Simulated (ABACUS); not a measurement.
# NbIr (P4/mmm) in ABACUS: further runs

The runs below take NbIr through single point, with PBE.

Program: ABACUS 3.10.1. These are calculated values, not measurements. Logs are shortened: lines on timing, memory, paths and dates and some standing lists are left out, and cuts for length are marked.

**1. The crystal as given**

Symmetry: P4/mmm, No. 123, tetragonal system. The conventional cell has a = 2.850 Å, b = 2.850 Å, c = 3.861 Å, α = 90.00°, β = 90.00°, γ = 90.00°. Around Ir (site symmetry 4/mmm) lie 8 Nb at 2.79 Å and 4 Ir at 2.85 Å. Around Nb (site symmetry 4/mmm) lie 8 Ir at 2.79 Å and 4 Nb at 2.85 Å.

**2. Single point, PBE**

File INPUT:

```
INPUT_PARAMETERS
suffix              NbIr
calculation         scf
basis_type          lcao
pseudo_dir          ./
orbital_dir         ./
symmetry            1
dft_functional      pbe
ecutwfc             100
pseudo_rcut         7
nspin               1
nbands              19
ks_solver           genelpa
smearing_method     fd
smearing_sigma      0.00367493
scf_thr             1e-07
scf_nmax            100
mixing_type         broyden
mixing_beta         0.7
cal_force           1
cal_stress          1
out_mul             1
```

File STRU:

```
ATOMIC_SPECIES
Ir 192.2170 Ir.upf
Nb 92.9064 Nb.upf

NUMERICAL_ORBITAL
Ir_confined-atom_7au_3s2p2d1f.orb
Nb_confined-atom_7au_3s2p2d1f.orb

LATTICE_CONSTANT
1.8897261246

LATTICE_VECTORS
2.8503474350 0.0000000000 0.0000000000
0.0000000000 2.8503474350 0.0000000000
0.0000000000 0.0000000000 3.8610000000

ATOMIC_POSITIONS
Direct

Ir
0.0
1
0.0000000000 0.0000000000 0.0000000000 1 1 1

Nb
0.0
1
0.5000000000 0.5000000000 0.5000000000 1 1 1
```

File KPT:

```
K_POINTS
0
Gamma
9 9 7 0 0 0
```

Potentials or basis: PseudoDojo NC SR 0.4.1 PBE standard, DZP LCAO (the cutoffs set its grid).

Command:

```
> OMP_NUM_THREADS=1 mpirun -np 4 abacus > log
```

running log:

```text
ABACUS v3.10.1

               Atomic-orbital Based Ab-initio Computation at UStc

 ------------------------------------------------------------------------------------

 READING GENERAL INFORMATION
                           global_out_dir = OUT.NbIr/
                           global_in_card = INPUT
                               pseudo_dir = ./
[... 8 lines left out ...]

 READING ATOM TYPE 1
                               atom label = Ir
                      L=0, number of zeta = 3
                      L=1, number of zeta = 2
                      L=2, number of zeta = 2
                      L=3, number of zeta = 1
             number of atom for this type = 1

 READING ATOM TYPE 2
                               atom label = Nb
                      L=0, number of zeta = 3
                      L=1, number of zeta = 2
                      L=2, number of zeta = 2
                      L=3, number of zeta = 1
             number of atom for this type = 1

                        TOTAL ATOM NUMBER = 2
DIRECT COORDINATES
    atom                   x                   y                   z     mag                  vx                  vy                  vz
taud_Ir1            0.0000000000        0.0000000000        0.0000000000  0.0000        0.0000000000        0.0000000000        0.0000000000
taud_Nb1            0.5000000000        0.5000000000        0.5000000000  0.0000        0.0000000000        0.0000000000        0.0000000000

                          Volume (Bohr^3) = 211.686
                             Volume (A^3) = 31.3686

 Lattice vectors: (Cartesian coordinate: in unit of a_0)
             +2.85035                  +0                  +0
                   +0            +2.85035                  +0
                   +0                  +0              +3.861
 Reciprocal vectors: (Cartesian coordinate: in unit of 2 pi/a_0)
            +0.350834                  -0                  +0
                   -0           +0.350834                  -0
                   +0                  -0              +0.259
 The esolver type has been set to : ksdft_lcao

                PAO radial cut off (Bohr) = 7

 Read in pseudopotential file is Ir.upf
                     pseudopotential type = NC
          exchange-correlation functional = PBE
                 nonlocal core correction = 1
                        valence electrons = 17
                                     lmax = 3
                           number of zeta = 4
                     number of projectors = 8
                           L of projector = 0
                           L of projector = 0
                           L of projector = 1
                           L of projector = 1
                           L of projector = 2
                           L of projector = 2
                           L of projector = 3
                           L of projector = 3
                PAO radial cut off (Bohr) = 7

 Read in pseudopotential file is Nb.upf
                     pseudopotential type = NC
          exchange-correlation functional = PBE
                 nonlocal core correction = 1
                        valence electrons = 13
                                     lmax = 2
                           number of zeta = 4
                     number of projectors = 6
                           L of projector = 0
                           L of projector = 0
                           L of projector = 1
                           L of projector = 1
                           L of projector = 2
                           L of projector = 2
     initial pseudo atomic orbital number = 20

 SETUP THE ELECTRONS NUMBER
            electron number of element Ir = 17
      total electron number of element Ir = 17
            electron number of element Nb = 13
      total electron number of element Nb = 13
            AUTOSET number of electrons:  = 30
                           occupied bands = 15
                                   NLOCAL = 52
                                   NBANDS = 19
                                   NBANDS = 19
                                   NLOCAL = 52

%%%%%%%%%%%%%%%%%%%%%%%%%%%%%%%%%%%%%%%%%%%%%%%%%%%%%%%%%%%%%%%%%%%%%%%%%%%%%%%%%%%%%%%%%%%%%%%%%%%%%%%%%%
 Warning: the number of valence electrons in pseudopotential > 9 for Ir: [Xe] 4f14 5d7 6s2
 Warning: the number of valence electrons in pseudopotential > 5 for Nb: [Kr] 4d4 5s1
 Pseudopotentials with additional electrons can yield (more) accurate outcomes, but may be less efficient.
 If you're confident that your chosen pseudopotential is appropriate, you can safely ignore this warning.
%%%%%%%%%%%%%%%%%%%%%%%%%%%%%%%%%%%%%%%%%%%%%%%%%%%%%%%%%%%%%%%%%%%%%%%%%%%%%%%%%%%%%%%%%%%%%%%%%%%%%%%%%%

 SETUP THE PLANE WAVE BASIS
[... 66 lines left out ...]
                             BRAVAIS TYPE = 5
                     BRAVAIS LATTICE NAME = 05. Tetrogonal P (simple)
                                    ibrav = 5
                       right hand lattice = 1
(for k-lattice: )
                             BRAVAIS TYPE = 5
                     BRAVAIS LATTICE NAME = 05. Tetrogonal P (simple)
                                    ibrav = 5
                       right hand lattice = 1
                        ROTATION MATRICES = 16
                               nkstot_ibz = 60
K-POINTS REDUCTION ACCORDING TO SYMMETRY
     IBZ    DIRECT_X    DIRECT_Y    DIRECT_Z  WEIGHT  ibz2bz
       1  0.00000000  0.00000000  0.00000000  0.0018       0
       2  0.11111111  0.00000000  0.00000000  0.0071       1
       3  0.22222222  0.00000000  0.00000000  0.0071       2
       4  0.33333333  0.00000000  0.00000000  0.0071       3
       5  0.44444444  0.00000000  0.00000000  0.0071       4
       6  0.11111111  0.11111111  0.00000000  0.0071      10
[... 22 lines left out ...]
      29  0.44444444  0.33333333  0.14285714  0.0282     112
      30  0.44444444  0.44444444  0.14285714  0.0141     121
[... 30 further k points ...]

                               nkstot now = 60
[... K-POINTS DIRECT COORDINATES: 60 rows ...]

           k-point number in this process = 60
       minimum distributed K point number = 60
[... stars of the k points ...]

[... K-POINTS CARTESIAN COORDINATES: 60 rows ...]

[... K-POINTS DIRECT COORDINATES: 60 rows ...]

 SETUP PLANE WAVES FOR WAVE FUNCTIONS
     energy cutoff for wavefunc (unit:Ry) = 100
              fft grid for wave functions = [ 36, 36, 48 ]
                    number of plane waves = 4557
                         number of sticks = 277

 PARALLEL PW FOR WAVE FUNCTIONS
     PROC   COLUMNS(POT)             PW
        1             69           1139
        2             69           1139
        3             70           1140
        4             69           1139
 --------------- sum -------------------
        4            277           4557

 SET NONLOCAL PSEUDOPOTENTIAL PROJECTORS
 SET NONLOCAL PSEUDOPOTENTIAL PROJECTORS
 max number of nonlocal projetors among all species is 8

 -------------------------------------------
 SELF-CONSISTENT
 -------------------------------------------

 SETUP SEARCHING RADIUS FOR PROGRAM TO SEARCH ADJACENT ATOMS
                  longest orb rcut (Bohr) = 7
   longest nonlocal projector rcut (Bohr) = 2.3
                     search radius (Bohr) = 18.6
              searching radius is (Bohr)) = 18.6
         searching radius unit is (Bohr)) = 1.89
                         PeriodicBoundary = 1
                        Radius(unit:lat0) = 9.84
                                   glayer = [ 5, 5, 4 ]
                             glayer_minus = [ 4, 4, 3 ]

Find the coordinate range of the input atom(unit:lat0).
                                  min_tau = [ -11.4, -11.4, -11.6 ]
                                  max_tau = [ 12.8, 12.8, 13.5 ]
                                BoxNumber = [ 9, 9, 7 ]

 SETUP EXTENDED REAL SPACE GRID FOR GRID INTEGRATION
                          real space grid = [ 36, 36, 48 ]
                 big cell numbers in grid = [ 9, 9, 12 ]
             meshcell numbers in big cell = [ 4, 4, 4 ]
                        extended fft grid = [ 12, 12, 12 ]
                dimension of extened grid = [ 34, 34, 37 ]
                            UnitCellTotal = 100
              Atom number in sub-FFT-grid = 2
    Local orbitals number in sub-FFT-grid = 52
                                ParaV.nnr = 72670
                                 init_chg = atomic

 LCAO ALGORITHM --------------- ION=   1  ELEC=   1--------------------------------

 Density error is 0.080204245585
----------------------------------------------------------
     Energy           Rydberg                 eV
----------------------------------------------------------
 E_KohnSham     -354.7115657741      -4826.0984410296
 E_Harris       -354.5061550683      -4823.3036850008
 E_Fermi        1.6725567632         22.7563022086
----------------------------------------------------------
[... 113 lines left out ...]
 Density error is 1.52603299465e-09
----------------------------------------------------------
     Energy           Rydberg                 eV
----------------------------------------------------------
 E_KohnSham     -354.9558038883      -4829.4214710509
 E_KS(sigma->0) -354.9551971041      -4829.4132153287
 E_Harris       -354.9558038333      -4829.4214703029
 E_band         -11.4695805016       -156.0516484913
 E_one_elec     -55.1542228972       -750.4117001645
 E_Hartree      47.3503627861        644.2347362578
 E_xc           -69.9070736761       -951.1345325010
 E_Ewald        -277.2436565326      -3772.0934631989
 E_entropy(-TS) -0.0012135683        -0.0165114443
 E_descf        0.0000000000         0.0000000000
 E_exx          0.0000000000         0.0000000000
 E_Fermi        1.6159959410         21.9867527420
----------------------------------------------------------

 charge density convergence is achieved
 final etot is -4829.4214711 eV
 EFERMI = 21.986752742 eV

 STATE ENERGY(eV) AND OCCUPATIONS    NSPIN == 1
 1/60 kpoint (Cartesian) = 0.0000 0.0000 0.0000 (903 pws)
       1       -70.1164     0.00352734
       2       -32.8943     0.00352734
       3       -26.9600     0.00352734
       4       -26.7893     0.00352734
       5       -26.7893     0.00352734
       6       -8.98776     0.00352734
[... 104 lines left out ...]
       6       -8.96959      0.0141093
[... 11 lines left out ...]
      18        25.3012    2.29242e-31
      19        26.3993    6.64335e-41

[... levels at 54 further k points ...]

 correction force for each atom along direction 1 is 2.31506e-14
 correction force for each atom along direction 2 is -6.76248e-16
 correction force for each atom along direction 3 is 9.54001e-14
------------------------------------------------------------------------------------------
 TOTAL-FORCE (eV/Angstrom)
------------------------------------------------------------------------------------------
                       Ir1         0.0000000000         0.0000000000         0.0000000000
                       Nb1         0.0000000000         0.0000000000         0.0000000000
------------------------------------------------------------------------------------------

----------------------------------------------------------------
 TOTAL-STRESS (KBAR)
----------------------------------------------------------------
        62.9562220983         0.0000000000        -0.0000000000
         0.0000000000        62.9562220983         0.0000000000
         0.0000000000        -0.0000000000        85.8158994505
----------------------------------------------------------------
 TOTAL-PRESSURE: 70.576115 KBAR

 --------------------------------------------
 !FINAL_ETOT_IS -4829.4214710508631470 eV
 --------------------------------------------
```

Wall time 10 s (4 MPI ranks of Intel Xeon Platinum 8488C (Sapphire Rapids), shared host); peak memory 0.48 GiB.

What came out:

* Free energy: -4829.4215 eV
* Pressure: 7.1 GPa
* Band gap on the k mesh: none (metal or under the smearing width)
* Mulliken charges: Ir -0.30; Nb +0.30 e

Stress tensor (GPa, compression positive):
```
6.30 0.00 0.00
0.00 6.30 0.00
0.00 0.00 8.58
```

Levels at points of the mesh, in eV from the Fermi level:
```
           k point  band 13  band 14  band 15  band 16  band 17  band 18
(0.00, 0.00, 0.00)    -2.23    -0.92    -0.24     1.53     3.87     4.44
```

Caveat: the atomic orbitals were generated for these runs and aren't a published set; Mulliken charges move with the basis; the basis of atomic orbitals isn't converged, which shifts pressures, moduli and gaps. Spin-orbit coupling is left out, which matters for the levels of Ir.

**3. Single point, PBE (atoms moved at random, drawn with an rms of 0.05 Å)**

INPUT, as its differences from that of step 2:

```diff
@@ -22 +22,4 @@
 out_mul             1
+out_chg             1
+out_pot             2
+out_elf             1
```

STRU, as its differences from that of step 2:

```diff
@@ -22,3 +22,3 @@
 1
-0.0000000000 0.0000000000 0.0000000000 1 1 1
+0.0021120000 -0.0029840000 -0.0010830000 1 1 1
 
@@ -27,2 +27,2 @@
 1
-0.5000000000 0.5000000000 0.5000000000 1 1 1
+0.5003660000 0.5111450000 0.4920300000 1 1 1
```

KPT is that of step 2.

Potentials or basis: PseudoDojo NC SR 0.4.1 PBE standard, DZP LCAO (the cutoffs set its grid).

Command:

```
> OMP_NUM_THREADS=1 mpirun -np 4 abacus > log
```

It took 19 s on 4 MPI ranks of Intel Xeon Platinum 8488C (Sapphire Rapids), shared host; peak memory 0.56 GiB.

The run converged. Its results:

| Item | Value |
| --- | --- |
| Free energy | -4829.4135 eV |
| Pressure | 7.3 GPa |
| Largest force | 0.347 eV/Å |
| Band gap on the k mesh | none (metal or under the smearing width) |
| Mulliken charges | Ir -0.30; Nb +0.30 e |

Forces in eV/Å, atoms in the order of the input:
```
Ir  -0.026  0.211 -0.274
Nb   0.026 -0.211  0.274
```

Stress tensor (GPa, compression positive):
```
 6.53  0.00  0.02
 0.00  6.48 -0.19
 0.02 -0.19  8.74
```

Levels at points of the mesh, in eV from the Fermi level:
| k point | band 11 | band 12 | band 13 | band 14 | band 15 | band 16 | band 17 | band 18 | band 19 |
| --- | --- | --- | --- | --- | --- | --- | --- | --- | --- |
| (0.00, 0.00, 0.00) | -5.48 | -2.24 | -2.23 | -0.93 | -0.25 | 1.51 | 3.88 | 4.43 | 4.47 |

Caveat: the atomic orbitals were generated for these runs and aren't a published set; Mulliken charges move with the basis; the basis of atomic orbitals isn't converged, which shifts pressures, moduli and gaps. Spin-orbit coupling is left out, which matters for the levels of Ir.

**4. Single point, PBE**

INPUT is that of step 3.

File STRU:

```
ATOMIC_SPECIES
Ir 192.2170 Ir.upf
Nb 92.9064 Nb.upf

NUMERICAL_ORBITAL
Ir_confined-atom_7au_4s3p3d1f.orb
Nb_confined-atom_7au_4s3p3d1f.orb

LATTICE_CONSTANT
1.8897261246

LATTICE_VECTORS
2.8503474350 0.0000000000 0.0000000000
0.0000000000 2.8503474350 0.0000000000
0.0000000000 0.0000000000 3.8610000000

ATOMIC_POSITIONS
Direct

Ir
0.0
1
0.0000000000 0.0000000000 0.0000000000 1 1 1

Nb
0.0
1
0.5000000000 0.5000000000 0.5000000000 1 1 1
```

KPT is that of step 3.

Potentials or basis: PseudoDojo NC SR 0.4.1 PBE standard, TZDP LCAO (the cutoffs set its grid).

Command:

```
> OMP_NUM_THREADS=1 mpirun -np 4 abacus > log
```

Run time: 12 s. Hardware: 4 MPI ranks of Intel Xeon Platinum 8488C (Sapphire Rapids), shared host; peak memory 0.6 GiB.

It converged, with:

| Item | Value |
| --- | --- |
| Free energy | -4829.5155 eV |
| Pressure | 6.3 GPa |
| Band gap on the k mesh | none (metal or under the smearing width) |
| Mulliken charges | Ir -0.41; Nb +0.41 e |

Stress tensor (GPa, compression positive):
```
5.52 0.00 0.00
0.00 5.52 0.00
0.00 0.00 7.75
```

Levels at points of the mesh, in eV from the Fermi level:
```tsv
k point	band 11	band 12	band 13	band 14	band 15	band 16	band 17	band 18	band 19
(0.00, 0.00, 0.00)	-5.47	-2.24	-2.24	-0.93	-0.26	1.53	3.86	4.44	4.50
```

Caveat: the atomic orbitals were generated for these runs and aren't a published set; Mulliken charges move with the basis; the basis of atomic orbitals isn't converged, which shifts pressures, moduli and gaps. The run has no spin-orbit coupling, so splittings on Ir are missing.

**5. Overview**

```csv
potentials or basis,cell,gap on the mesh (eV),pressure (GPa)
"PseudoDojo NC SR 0.4.1 PBE standard, DZP LCAO (the cutoffs set its grid)",as given,none,7.1
"PseudoDojo NC SR 0.4.1 PBE standard, DZP LCAO (the cutoffs set its grid)","atoms moved at random, drawn with an rms of 0.05 Å",none,7.3
"PseudoDojo NC SR 0.4.1 PBE standard, TZDP LCAO (the cutoffs set its grid)",as given,none,6.3
```

Alike in all rows: task single point; level PBE; no spin polarisation; k mesh 9 × 9 × 7; cutoff (eV) 1361; smearing fermi-dirac 0.05 eV.

Caveats: the atomic orbitals were generated for these runs and aren't a published set; the basis of atomic orbitals isn't converged, which shifts pressures, moduli and gaps.

Total energies depend on the potentials used, so only differences within one code and one set of settings carry meaning.
